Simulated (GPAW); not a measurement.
# GaAs (F-43m) in GPAW: further runs

One crystal, GaAs, is run at these levels: r2SCAN+D4, rSCAN, optB88-vdW, revTPSS+D4; tasks: equation of state, band structure.

Everything below comes from runs of GPAW 26.7.0. Logs are shortened: lines on timing, memory, paths and dates and some standing lists are left out, and cuts for length are marked. The log counts tension as positive stress, the text compression.

**What was measured.**

“Evidence of valence band perturbations in GaAsN/GaAs(001): A combined variable-angle spectroscopic ellipsometry and modulated photoreflectance investigation”, 2008, arxiv:0805.2212 reports, for a bulk crystal of GaAs at 300 K: band gap 1.418 ± 0.005 eV (direct).

How close the calculation comes is told below.

## (1) The crystal as given

It takes space group F-43m (No. 216, cubic). The conventional cell has a = 5.654 Å, b = 5.654 Å, c = 5.654 Å, α = 90.00°, β = 90.00°, γ = 90.00°. As (site symmetry -43m) is surrounded by 4 Ga at 2.45 Å. Around Ga (site symmetry -43m) lie 4 As at 2.45 Å.

## (2) Equation of state, r2SCAN+D4

The input, run.py:

```python
from ase.calculators.mixing import SumCalculator
from ase.eos import EquationOfState
from ase.io import Trajectory, read
from ase.units import GPa
from dftd4.ase import DFTD4
from gpaw import GPAW, PW

atoms = read('GaAs.xyz')

traj = Trajectory('eos.traj', 'w')
volumes, energies = [], []
for x in [0.94, 0.96, 0.98, 1.0, 1.02, 1.04, 1.06]:
    a = atoms.copy()
    a.set_cell(atoms.cell * x**(1 / 3), scale_atoms=True)
    calc = GPAW(mode=PW(600),
                xc='MGGA_X_R2SCAN+MGGA_C_R2SCAN',
                kpts={'size': (8, 8, 8), 'gamma': True},
                occupations={'name': 'fermi-dirac', 'width': 0.05},
                nbands=11,
                convergence={'density': 1e-05, 'energy': 1e-05},
                maxiter=150,
                txt=f'eos-{x:.2f}.txt')
    a.calc = SumCalculator([calc, DFTD4(method='r2scan')])
    energies.append(a.get_potential_energy())
    volumes.append(a.get_volume())
    p = -a.get_stress()[:3].mean() / GPa
    calc.write(f'eos-{x:.2f}.gpw')
    traj.write(a)
    print(f'{x:.2f} {volumes[-1]:10.4f} A^3 {energies[-1]:14.6f} eV {p:9.3f} GPa', flush=True)

v0, e0, B = EquationOfState(volumes, energies, eos='birchmurnaghan').fit()
print(f'V0 = {v0:.4f} A^3, E0 = {e0:.6f} eV, B0 = {B / GPa:.2f} GPa')
```

The input, GaAs.xyz:

```xyz
2
Lattice="0.0000000000 2.8268500000 2.8268500000 2.8268500000 0.0000000000 2.8268500000 2.8268500000 2.8268500000 0.0000000000" Properties=species:S:1:pos:R:3 pbc="T T T"
As     4.2402750000      4.2402750000      4.2402750000
Ga     0.0000000000      0.0000000000      0.0000000000
```

Potentials or basis: GPAW PAW data sets (gpaw-data 1.2.1), pw.

Started as:

```sh
$ OMP_NUM_THREADS=1 python run.py
```

What it wrote:

```text
__  _  _
 | _ |_)|_||  |
 |__||  | ||/\| - 26.7.0

Input parameters:
  mode=PW(ecut=600.0),
  convergence={'density': 1e-05, 'energy': 1e-05},
  kpts=MonkhorstPack(size=(8, 8, 8), gamma=True),
  maxiter=150,
  nbands=11,
  occupations=Occupations(name='fermi-dirac', width=0.05),
  xc=XC(name='MGGA_X_R2SCAN+MGGA_C_R2SCAN')

Diagonalizing LCAO Hamiltonian
Converting LCAO to pw mode

                    As

       Ga

Atoms  # Å, Bohr magnetons
|   | symbol |        x |        y |        z |    initial magnetic moments |
|---|--------|----------|----------|----------|-----------------------------|
| 0 |     As | 4.153714 | 4.153714 | 4.153714 | ( 0.0000,  0.0000,  0.0000) |
| 1 |     Ga | 0.000000 | 0.000000 | 0.000000 | ( 0.0000,  0.0000,  0.0000) |

Unit cell  # Å
| periodic |        x |        y |        z |  lengths |    angles |
|----------|----------|----------|----------|----------|-----------|
|      yes | 0.000000 | 2.769143 | 2.769143 | 3.916160 | 60.000000 |
|      yes | 2.769143 | 0.000000 | 2.769143 | 3.916160 | 60.000000 |
|      yes | 2.769143 | 2.769143 | 0.000000 | 3.916160 | 60.000000 |

Number of symmetries: 24
Symmetry operations  # r_c * U_cc + t_c -> r_c
|    | kind |            matrix            |
|----|------|------------------------------|
|  0 |  E   |  1, 0, 0,  0, 1, 0,  0, 0, 1 |
|  1 |  σ   |  1, 0, 0,  0, 0, 1,  0, 1, 0 |
|  2 |  σ   |  1, 0,-1,  0, 1,-1,  0, 0,-1 |
|  3 |  C3  |  1, 0,-1,  0, 0,-1,  0, 1,-1 |
|  4 |  C3  |  1,-1, 0,  0,-1, 1,  0,-1, 0 |
|  5 |  σ   |  1,-1, 0,  0,-1, 0,  0,-1, 1 |
|  6 |  σ   |  0, 1, 0,  1, 0, 0,  0, 0, 1 |
|  7 |  C3  |  0, 1, 0,  0, 0, 1,  1, 0, 0 |
|  8 |  C2  |  0, 1,-1,  1, 0,-1,  0, 0,-1 |
|  9 |  S4  |  0, 1,-1,  0, 0,-1,  1, 0,-1 |
| 10 |  C3  |  0, 0, 1,  1, 0, 0,  0, 1, 0 |
| 11 |  σ   |  0, 0, 1,  0, 1, 0,  1, 0, 0 |
| 12 |  S4  |  0, 0,-1,  1, 0,-1,  0, 1,-1 |
| 13 |  C3  |  0, 0,-1,  0, 1,-1,  1, 0,-1 |
| 14 |  S4  |  0,-1, 1,  1,-1, 0,  0,-1, 0 |
| 15 |  C2  |  0,-1, 1,  0,-1, 0,  1,-1, 0 |
| 16 |  C3  |  0,-1, 0,  1,-1, 0,  0,-1, 1 |
| 17 |  S4  |  0,-1, 0,  0,-1, 1,  1,-1, 0 |
| 18 |  S4  | -1, 1, 0, -1, 0, 1, -1, 0, 0 |
| 19 |  C3  | -1, 1, 0, -1, 0, 0, -1, 0, 1 |
| 20 |  C3  | -1, 0, 1, -1, 1, 0, -1, 0, 0 |
| 21 |  S4  | -1, 0, 1, -1, 0, 0, -1, 1, 0 |
| 22 |  σ   | -1, 0, 0, -1, 1, 0, -1, 0, 1 |
| 23 |  C2  | -1, 0, 0, -1, 0, 1, -1, 1, 0 |

BZ-sampling:
  Number of BZ points: 512
  Number of IBZ points: 29

  Monkhorst-Pack size: [8, 8, 8]
  Monkhorst-Pack shift: [0.0625, 0.0625, 0.0625]

K-points  # in reciprocal-cell coordinates
|     |                                coordinates |     weight |
|-----|--------------------------------------------|------------|
|   0 | (  0.00000000,   0.00000000,   0.00000000) | 0.00195312 |
|   1 | (  0.12500000,   0.12500000,   0.00000000) | 0.01171875 |
|   2 | (  0.12500000,   0.12500000,   0.12500000) | 0.01562500 |
|   3 | (  0.25000000,   0.12500000,   0.12500000) | 0.02343750 |
|   4 | (  0.25000000,   0.25000000,   0.00000000) | 0.01171875 |
|   5 | (  0.25000000,   0.25000000,   0.12500000) | 0.04687500 |
|   6 | (  0.25000000,   0.25000000,   0.25000000) | 0.01562500 |
|   7 | (  0.37500000,   0.25000000,  -0.37500000) | 0.04687500 |
|   8 | (  0.37500000,   0.25000000,   0.12500000) | 0.04687500 |
|   9 | (  0.37500000,   0.25000000,   0.25000000) | 0.04687500 |
| ... |                                            |            |
|  28 | (  0.50000000,   0.50000000,   0.50000000) | 0.00781250 |

Plane wave coefficients: 1428
Cutoff: 600.0 eV

Spin-components: 1 (collinear spins)
Bands:           11
Projectors:      10
Spin-degeneracy: 2
Datatype:        complex128

Parallelization:
  kpt:    1
  domain: 1
  band:   1

Density:
  Valence electrons: 8.0
  Components: 1
  Grid points: [24 24 24]
  Charge: 0.0  # |e|

Potential:
  Grid points: [24 24 24]

species:
  As:
    name:    Arsenic
    Z:       33.0
    valence: 5
    core:    28
    charge:  0.0  # [|e|]
    compensation charges:
      type: gauss
      rc: 0.33  # [Å]
      lmax: 2
    cutoffs:
      filter: 1.87  # [Å]
      core: 2.96  # [Å]
    projectors
    | kind |    occ | energy [eV] | rcut [Å] |
    |------|--------|-------------|----------|
    |   4s |  2.000 |     -14.487 |    1.058 |
    |   4p |  3.000 |      -5.196 |    1.058 |
    |    s |        |      12.725 |    1.058 |
    |    p |        |      22.016 |    1.058 |
    |    d |        |       0.000 |    1.058 |

    Using partial waves for As as LCAO basis

  Ga:
    name:    Gallium
    Z:       31.0
    valence: 3
    core:    28
    charge:  0.0  # [|e|]
    compensation charges:
      type: gauss
      rc: 0.37  # [Å]
      lmax: 2
    cutoffs:
      filter: 2.06  # [Å]
      core: 4.17  # [Å]
    projectors
    | kind |    occ | energy [eV] | rcut [Å] |
    |------|--------|-------------|----------|
    |   4s |  2.000 |      -8.945 |    1.164 |
    |   4p |  1.000 |      -2.580 |    1.164 |
    |    s |        |      18.266 |    1.164 |
    |    p |        |      24.631 |    1.164 |
    |    d |        |       0.000 |    1.164 |

    Using partial waves for Ga as LCAO basis

Reference energy: -114387.645129  # eV

eigensolver:
  PPCG
  Converge bands: occupied
  niter=2

density mixing:
  MSR1-Mixer
  Pratt-step length: 0.05
  Maximum mixing coefficient: 0.75
  Old densities: 10
  SVD Regularization: 0.005
  Good broyden scale: 1.0
  Trust region scale: 1.0
  Backstep threshold: 4.0
  History deletion threshold: 6.0
  Fourier metric: weight=20.0, sigma=0.015

occupation numbers:
  Fermi-Dirac:
    width: 0.0500  # eV

poisson solver:
  ecut: 4800.0  # eV

xc functional:
  name: MGGA_X_R2SCAN+MGGA_C_R2SCAN with 2 nearest neighbor stencil

convergence criteria:
[... 6 lines left out ...]
|iter     | |      energy | eigst |  dens |
|---------|-|-------------|-------|-------|
|iter:   1| |  -24.955038 | -0.55 |       |
|iter:   2| |  -24.160850 | -1.82 | -0.90 |
|iter:   3| |  -24.210117 | -1.69 | -0.90 |
|iter:   4| |  -24.196342 | -2.16 | -1.12 |
|iter:   5| |  -24.196539 | -3.49 | -2.00 |
|iter:   6| |  -24.196758 | -4.43 | -2.55 |
|iter:   7| |  -24.196751 | -6.27 | -3.34 |
|iter:   8| |  -24.196752c| -7.13 | -3.72 |
|iter:   9| |  -24.196752c| -7.72c| -4.54 |
|iter:  10| |  -24.196752c| -8.29c| -4.83 |
|iter:  11| |  -24.196752c| -9.39c| -6.11c|

Converged in 11 steps
Energy contributions relative to reference atoms: (reference = -114387.645129)

Energy contributions:
  Kinetic:          32.567958
  Coulomb:         -27.920344
  Zero:             -0.093167
  External:          0.000000
  Xc:              -28.751199
  Entropy:          -0.000000
  Spinorbit:         0.000000
  ----------------------------
  Free energy:     -24.196752
  Extrapolated:    -24.196752

dipole moment: (-10.594872, -10.594872, -10.594872)  # |e|*Ang

Fermi level: 6.103
Eigenvalues  # (at kpt = [0.000, 0.000, 0.000])
| band index |      eig [eV] | occ [0-2] |
|------------|---------------|-----------|
|          0 |        -8.331 |     2.000 |
|          1 |         5.316 |     2.000 |
|          2 |         5.316 |     2.000 |
|          3 |         5.316 |     2.000 |
|          4 |         6.920 |     0.000 |
|          5 |         9.426 |     0.000 |
|          6 |         9.426 |     0.000 |
|          7 |         9.426 |     0.000 |
|          8 |        13.882 |     0.000 |
|          9 |        16.019 |     0.000 |
|         10 |        16.019 |     0.000 |

Gap: 1.604 eV
Transition (v -> c):
  (s=0, k=0, n=3, [0.00, 0.00, 0.00]) -> (s=0, k=0, n=4, [0.00, 0.00, 0.00])
No difference between direct/indirect transitions

Stress tensor  # eV/Ang^3
|         x |         y |         z |
|-----------|-----------|-----------|
| -0.041650 |  0.000000 |  0.000000 |
|  0.000000 | -0.041650 | -0.000000 |
|  0.000000 | -0.000000 | -0.041650 |

# Writing to eos-0.94.gpw (mode='')
```

Run time: 3.2 min. Hardware: 1 thread of Intel Xeon at 2.60GHz (Ice Lake), shared host; peak memory 0.61 GiB.

Results:

| Item | Value |
| --- | --- |
| Equilibrium volume | 22.63 Å³/atom (rough: see the caveat) |
| Bulk modulus | 77 GPa (rough) |

Energy against volume, from the lowest point:
| volume (Å³/atom) | energy (meV/atom) |
| --- | --- |
| 21.234 | 23.10 |
| 21.686 | 10.11 |
| 22.138 | 2.62 |
| 22.590 | 0.00 |
| 23.041 | 1.78 |
| 23.493 | 7.43 |
| 23.945 | 16.61 |

Caveat: the PAW data sets were made with another functional, which shifts forces and pressure a little.

## (3) Band structure, rSCAN, spin-orbit coupling, no magnetisation

The input, run.py:

```python
import numpy as np
from ase.dft.bandgap import bandgap
from ase.io import write
from ase.spacegroup import crystal
from ase.units import GPa
from gpaw import GPAW, PW
from gpaw.spinorbit import soc_eigenstates

# As 4c
# Ga 4a
atoms = crystal(['As', 'Ga'],
                basis=[[0.25, 0.25, 0.25],
                       [0.0, 0.0, 0.0]],
                spacegroup=216, setting=1,  # F-43m
                cellpar=[5.6537, 5.6537, 5.6537, 90.0, 90.0, 90.0],
                primitive_cell=True)

calc = GPAW(mode=PW(600),
            xc='MGGA_X_RSCAN+MGGA_C_RSCAN',
            kpts={'size': (8, 8, 8), 'gamma': True},
            occupations={'name': 'fermi-dirac', 'width': 0.05},
            nbands=11,
            convergence={'density': 1e-05, 'energy': 1e-05},
            maxiter=150,
            txt='gpaw.txt')
atoms.calc = calc
energy = atoms.get_potential_energy()
forces = atoms.get_forces()
stress = atoms.get_stress()
calc.write('gs.gpw')
write('result.traj', atoms)
print(f'Energy: {energy:.6f} eV')
print('Forces (eV/A):')
print(forces.round(4))
print('Stress (GPa):', (stress / GPa).round(3))
print('Fermi level:', round(calc.get_fermi_level(), 4), 'eV')
print(f'Gap: {bandgap(calc)[0]:.4f} eV, direct: {bandgap(calc, direct=True)[0]:.4f} eV')

path = atoms.cell.bandpath('GXWKGLUWLK,UX', npoints=100, eps=1e-4)
bs_calc = calc.fixed_density(kpts=path, symmetry='off', nbands=21,
                             convergence={'bands': 'CBM+6.0', 'eigenstates': 1e-6}, txt='bands.txt')
bs = bs_calc.band_structure()
bs.write('bs.json')
print(f'Gap on the path: {bandgap(bs_calc)[0]:.4f} eV')

soc = soc_eigenstates(bs_calc, theta=90, phi=45, ignore_xc_potential=True)
np.savetxt('soc_bands.dat', soc.eigenvalues(), fmt='%.4f')
mesh = soc_eigenstates('gs.gpw', theta=90, phi=45, ignore_xc_potential=True)
np.savetxt('soc_mesh.dat', mesh.eigenvalues(), fmt='%.4f')
print('Fermi level with spin-orbit coupling:', round(mesh.fermi_level, 4), 'eV')
```

Potentials or basis: GPAW PAW data sets (gpaw-data 1.2.1), pw.

Started as:

```sh
$ OMP_NUM_THREADS=1 python run.py
```

Wall time 84 s (1 thread of Intel Xeon at 2.60GHz (Ice Lake), shared host); peak memory 0.35 GiB.

It converged, with:

* Free energy: -41.9302 eV
* Pressure: 1.1 GPa
* Band gap on the k mesh: 0.92 eV, direct
* Band gap along the path: 0.92 eV, direct

Levels at the corners of the path, in eV from the valence-band top:
```
point  band 4  band 5  band 6  band 7  band 8  band 9  band 10  band 11  band 12  band 13
    Γ   -0.35    0.00    0.00    0.00    0.00    0.92     0.92     3.84     3.84     4.03
    X   -7.08   -2.91   -2.91   -2.82   -2.82    1.66     1.66     1.86     1.86    10.73
    W   -6.84   -3.82   -3.69   -3.54   -3.50    4.82     4.97     5.02     5.03     5.78
    K   -6.85   -4.10   -4.04   -2.44   -2.43    2.18     2.18     4.91     4.97     8.43
    Γ   -0.35    0.00    0.00    0.00    0.00    0.92     0.92     3.84     3.84     4.03
    L   -6.90   -1.40   -1.40   -1.18   -1.18    1.28     1.28     4.86     4.86     4.95
    U   -6.85   -4.10   -4.04   -2.44   -2.43    2.18     2.18     4.91     4.97     8.43
    W   -6.84   -3.82   -3.69   -3.54   -3.50    4.82     4.97     5.02     5.03     5.78
    L   -6.90   -1.40   -1.40   -1.18   -1.18    1.28     1.28     4.86     4.86     4.95
    K   -6.85   -4.10   -4.04   -2.44   -2.43    2.18     2.18     4.91     4.97     8.43
    U   -6.85   -4.10   -4.04   -2.44   -2.43    2.18     2.18     4.91     4.97     8.43
    X   -7.08   -2.91   -2.91   -2.82   -2.82    1.66     1.66     1.86     1.86    10.73
```

Caveat: spin-orbit coupling was added after a scalar SCF, so levels and gaps hold it while energy, forces, pressure and moments don't; this program's spin-orbit splittings come out too wide for heavy elements; the PAW data sets were made with another functional, which shifts forces and pressure a little.

## (4) Equation of state, optB88-vdW

The input, run.py:

```python
import spglib
from ase import Atoms
from ase.eos import EquationOfState
from ase.io import Trajectory, read
from ase.units import GPa
from gpaw import GPAW, PW

atoms = read('GaAs.cif')
cell, positions, numbers = spglib.find_primitive(
    (atoms.cell[:], atoms.get_scaled_positions(), atoms.numbers), symprec=1e-4)
atoms = Atoms(numbers, cell=cell, scaled_positions=positions, pbc=True)

traj = Trajectory('eos.traj', 'w')
volumes, energies = [], []
for x in [0.94, 0.96, 0.98, 1.0, 1.02, 1.04, 1.06]:
    a = atoms.copy()
    a.set_cell(atoms.cell * x**(1 / 3), scale_atoms=True)
    calc = GPAW(mode=PW(600),
                xc={'name': 'optB88-vdW', 'backend': 'libvdwxc'},
                kpts={'size': (8, 8, 8), 'gamma': True},
                occupations={'name': 'fermi-dirac', 'width': 0.05},
                nbands=11,
                convergence={'density': 1e-05, 'energy': 1e-05},
                maxiter=150,
                legacy_gpaw=True,
                txt=f'eos-{x:.2f}.txt')
    a.calc = calc
    energies.append(a.get_potential_energy(force_consistent=True))
    volumes.append(a.get_volume())
    calc.write(f'eos-{x:.2f}.gpw')
    traj.write(a)
    print(f'{x:.2f} {volumes[-1]:10.4f} A^3 {energies[-1]:14.6f} eV', flush=True)

v0, e0, B = EquationOfState(volumes, energies, eos='birchmurnaghan').fit()
print(f'V0 = {v0:.4f} A^3, E0 = {e0:.6f} eV, B0 = {B / GPa:.2f} GPa')
```

The input, GaAs.cif:

```cif
data_GaAs
_cell_length_a 5.65370000
_cell_length_b 5.65370000
_cell_length_c 5.65370000
_cell_angle_alpha 90.00000000
_cell_angle_beta 90.00000000
_cell_angle_gamma 90.00000000
_space_group_name_H-M_alt 'F-43m'
_space_group_name_Hall 'F -4 2 3'
_space_group_IT_number 216
loop_
_space_group_symop_operation_xyz
'x,y,z'
'y,-x,-z'
'-x,-y,z'
'-y,x,-z'
'x,-y,-z'
'y,x,z'
'-x,y,-z'
'-y,-x,z'
'z,x,y'
'-z,y,-x'
'z,-x,-y'
'-z,-y,x'
'-z,x,-y'
'z,y,x'
'-z,-x,y'
'z,-y,-x'
'y,z,x'
'-x,-z,y'
'-y,z,-x'
'x,-z,-y'
'-y,-z,x'
'x,z,y'
'y,-z,-x'
'-x,z,-y'
'x,y+1/2,z+1/2'
'y,-x+1/2,-z+1/2'
'-x,-y+1/2,z+1/2'
'-y,x+1/2,-z+1/2'
'x,-y+1/2,-z+1/2'
'y,x+1/2,z+1/2'
'-x,y+1/2,-z+1/2'
'-y,-x+1/2,z+1/2'
'z,x+1/2,y+1/2'
'-z,y+1/2,-x+1/2'
'z,-x+1/2,-y+1/2'
'-z,-y+1/2,x+1/2'
'-z,x+1/2,-y+1/2'
'z,y+1/2,x+1/2'
'-z,-x+1/2,y+1/2'
'z,-y+1/2,-x+1/2'
'y,z+1/2,x+1/2'
'-x,-z+1/2,y+1/2'
'-y,z+1/2,-x+1/2'
'x,-z+1/2,-y+1/2'
'-y,-z+1/2,x+1/2'
'x,z+1/2,y+1/2'
'y,-z+1/2,-x+1/2'
'-x,z+1/2,-y+1/2'
'x+1/2,y,z+1/2'
'y+1/2,-x,-z+1/2'
'-x+1/2,-y,z+1/2'
'-y+1/2,x,-z+1/2'
'x+1/2,-y,-z+1/2'
'y+1/2,x,z+1/2'
'-x+1/2,y,-z+1/2'
'-y+1/2,-x,z+1/2'
'z+1/2,x,y+1/2'
'-z+1/2,y,-x+1/2'
'z+1/2,-x,-y+1/2'
'-z+1/2,-y,x+1/2'
'-z+1/2,x,-y+1/2'
'z+1/2,y,x+1/2'
'-z+1/2,-x,y+1/2'
'z+1/2,-y,-x+1/2'
'y+1/2,z,x+1/2'
'-x+1/2,-z,y+1/2'
'-y+1/2,z,-x+1/2'
'x+1/2,-z,-y+1/2'
'-y+1/2,-z,x+1/2'
'x+1/2,z,y+1/2'
'y+1/2,-z,-x+1/2'
'-x+1/2,z,-y+1/2'
'x+1/2,y+1/2,z'
'y+1/2,-x+1/2,-z'
'-x+1/2,-y+1/2,z'
'-y+1/2,x+1/2,-z'
'x+1/2,-y+1/2,-z'
'y+1/2,x+1/2,z'
'-x+1/2,y+1/2,-z'
'-y+1/2,-x+1/2,z'
'z+1/2,x+1/2,y'
'-z+1/2,y+1/2,-x'
'z+1/2,-x+1/2,-y'
'-z+1/2,-y+1/2,x'
'-z+1/2,x+1/2,-y'
'z+1/2,y+1/2,x'
'-z+1/2,-x+1/2,y'
'z+1/2,-y+1/2,-x'
'y+1/2,z+1/2,x'
'-x+1/2,-z+1/2,y'
'-y+1/2,z+1/2,-x'
'x+1/2,-z+1/2,-y'
'-y+1/2,-z+1/2,x'
'x+1/2,z+1/2,y'
'y+1/2,-z+1/2,-x'
'-x+1/2,z+1/2,-y'
loop_
_atom_site_label
_atom_site_type_symbol
_atom_site_symmetry_multiplicity
_atom_site_Wyckoff_symbol
_atom_site_fract_x
_atom_site_fract_y
_atom_site_fract_z
_atom_site_occupancy
As1 As 4 c 0.2500000000 0.2500000000 0.2500000000 1
Ga1 Ga 4 a 0.0000000000 0.0000000000 0.0000000000 1
```

Started as:

```sh
$ OMP_NUM_THREADS=1 python run.py
```

Wall time 53 s (1 thread of AMD EPYC 7B13 (Zen 3), shared host); peak memory 0.2 GiB.

Results (log left out):

- Equilibrium volume: 24.06 Å³/atom (rough: see the caveat)
- Bulk modulus: 60 GPa (rough)

Energy against volume, from the lowest point:
```
volume (Å³/atom)  energy (meV/atom)
          21.234              80.60
          21.686              54.40
          22.138              34.07
          22.590              19.02
          23.041               8.69
          23.493               2.60
          23.945               0.00
```

Caveat: the minimum lies near or beyond the end of the volumes run; the PAW data sets were made with another functional, which shifts forces and pressure a little.

[end of part 1 of 2]
